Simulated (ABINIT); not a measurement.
Ti2C, 3 atoms in the cell. Symmetry: R-3m, No. 166, trigonal system. The conventional cell has a = 3.081 Å, b = 3.081 Å, c = 14.441 Å, α = 90.00°, β = 90.00°, γ = 120.00°. Ti (site symmetry 3m) has 3 C at 2.11 Å as nearest neighbours. Around C (site symmetry -3m) lie 6 Ti at 2.11 Å. The cell comes from a database or a generator and needn't be the stable form of this composition.

```yaml
Program: ABINIT 10.8.3 (patched build)
Task: equation of state
Functional: PBE
Potentials_or_basis: JTH PAW PBE v2.0
Cutoff: 517 eV
k_mesh: 10 × 10 × 10
Occupations: fermi-dirac, width 0.05 eV
Spin: no spin polarisation
Fine-grid_cutoff: 1034.03 eV
Exchange_and_correlation_inside_the_PAW_spheres: full angular mesh (pawxcdev 0, this build's default; the released program takes 1)
```

Potentials or basis: JTH PAW PBE v2.0.

The run is started by

```sh
$ abinit run.abi > log 2>&1
```

Hardware: 1 thread of Arm Neoverse V1, on a shared host.

Question: How long does it take, and how much memory?

Answer: It took 15 min on 1 thread of Arm Neoverse V1, on a shared host, peak memory 0.27 GiB. Counts: scf iterations 68, mpi ranks 1, k points 116, bands 18, plane waves 1011.
